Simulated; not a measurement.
MnIr, DFT, PBE, PAW with the program's default frozen-core files, scalar-relativistic, run on 1 thread of Arm Neoverse V1 on a shared host.

The geometry is COD entry 1537920, unchecked; take it as a test cell. The listed cell was then made from it by scaling, straining or moving an atom.

Command: `dft run input.yaml --threads 1 --pin off --max-ram 3072MiB --backend cpu --events-out ev --progress --plain --runs-dir out`

```yaml
crystal:
  lattice:
    - [2.7076014819, 0.0, 0.0]
    - [0.0, 2.7076014819, 0.0]
    - [0.0, 0.0, 3.6185495989]
  atoms:
    - { symbol: Mn, position: [0.5, 0.5, 0.5], spin: 4.0 }
    - { symbol: Ir, position: [0.0, 0.0, 0.0] }
magnetization:
  spin_polarized: true
kpoints:
  mp_grid: { grid: [13, 13, 10] }
scf:
  occupations: { method: fermi_dirac, width: 0.05 }
hamiltonian:
  xc: pbe
  pseudopotentials: { kind: paw }
output:
  forces: true
  stress: true
  eigenvalues: true
  efg: { contact_densities: true }
```

Q: How large is the problem that the program sets up?

A: 168 irreducible k-points, 521 plane waves at Γ, 22 bands.

Q: Estimate the wall time and the peak memory.

A: 29 s of wall time for 17 SCF iterations, with a peak of 0.51 GiB. Times on shared machines scatter by tens of per cent.

Q: And the same cell and mesh by LAPW (all electrons), asked for forces, stress, eigenvalues, on the same hardware?

A: 4.1 min, peak memory 1.3 GiB.
